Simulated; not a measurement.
## A run on TaN that went wrong

Someone meant to compute TaN with PBE, plane waves and PAW and wrote this input.

```yaml
crystal:
  lattice:
    - [3.0500010905, 0.0, 0.0]
    - [-1.5250005453, 2.641378426, 0.0]
    - [0.0, 0.0, 4.94]
  atoms:
    - { symbol: Ta, position: [0.3333333333, 0.6666666667, 0.0] }
    - { symbol: Ta, position: [0.6666666667, 0.3333333333, 0.5] }
    - { symbol: "N", position: [0.3333333333, 0.6666666667, 0.385] }
    - { symbol: "N", position: [0.6666666667, 0.3333333333, 0.885] }
basis:
  ecutwfc: 420
kpoints:
  mp_grid: { grid: [15, 15, 8] }
hamiltonian:
  xc: pbe
scf:
  occupations: { method: gaussian, width: 0.1 }
  max_iter: 12
  convergence: { dr2_threshold: "1e-19 eV" }
output:
  forces: true
  stress: true
  eigenvalues: true
```

The program printed (HF is the Harris–Foulkes energy, dr2 the density residual in eV):

```text
Pseudopotential: Ta, paw, valence charge 13, recommended cutoff 420 eV (normal)
Pseudopotential: N, paw, valence charge 5, recommended cutoff 420 eV (normal)
Crystal: 4 atoms, lattice volume = 39.798 Å³
Basis set: ecut = 420 eV, 785 PW (Γ), exchange–correlation on 48×48×72 points (8 copies of the dense FFT grid, shifted against one another)
Bands: 22, of which v1, the nominal top of the filled ones, is band 18 counted from 1 (17 counted from 0)
Symmetry: 12 space group operations
Space group: P63mc (ITA 186), of the structure as read, at distance tolerance 3.4e-5 Å
k-points: 135 of 1800 (time reversal used)
Initial density: superposition of atomic densities, corrected by the library's trained network
SCF iter   1: HF=-20630.049061 eV  Δρ=2.44e-2  dr2=2.25e-1
SCF iter   2: HF=-20629.993125 eV  Δρ=6.67e-3  dr2=1.36e-2
SCF iter   3: HF=-20629.991169 eV  Δρ=3.04e-3  dr2=2.35e-3
SCF iter   4: HF=-20629.991021 eV  Δρ=4.50e-4  dr2=6.27e-5
   ...
SCF iter  10: HF=-20629.991042 eV  Δρ=1.90e-8  dr2=7.90e-14
SCF iter  11: HF=-20629.991042 eV  Δρ=3.66e-9  dr2=3.11e-15
SCF iter  12: HF=-20629.991042 eV  Δρ=5.35e-10  dr2=7.91e-17
Error: did not converge after 12 iterations: dr2 = 7.91e-17 (threshold 1.00e-19), under the density mixer `msr1`, which `scf.mixing.algorithm: auto` chose by the deck's other keys (type `scf.mixing.algorithm: msr1` to keep it); raise `scf.max_iter`, which need not help a stalled SCF …
```

Question: Which fault does the input hold?
A. A smearing wider than the gap allows
B. A key that the program doesn't know
C. A relaxation cut at too few steps
D. An SCF threshold too tight for the iterations allowed
E. Lattice vectors converted from bohr twice

Answer: D. The residual can't fall so far within the iterations allowed. The cure is the default threshold.

The change to the input:

```diff
 scf:
-  max_iter: 12
-  convergence: { dr2_threshold: "1e-19 eV" }
```

With the mended input the run converges and gives a pressure of 137.13 GPa, a largest force of 2.356 eV/Å, no gap.

This wurtzite form isn't the usual stable structure of the compound.

Time and hardware: of two timed runs behind this (inputs of 4 atoms; 1 unconverged or failed), the shorter lasted 12 s of wall time and the longer 13 s, on 2 threads (processor not recorded). The program was a development build.
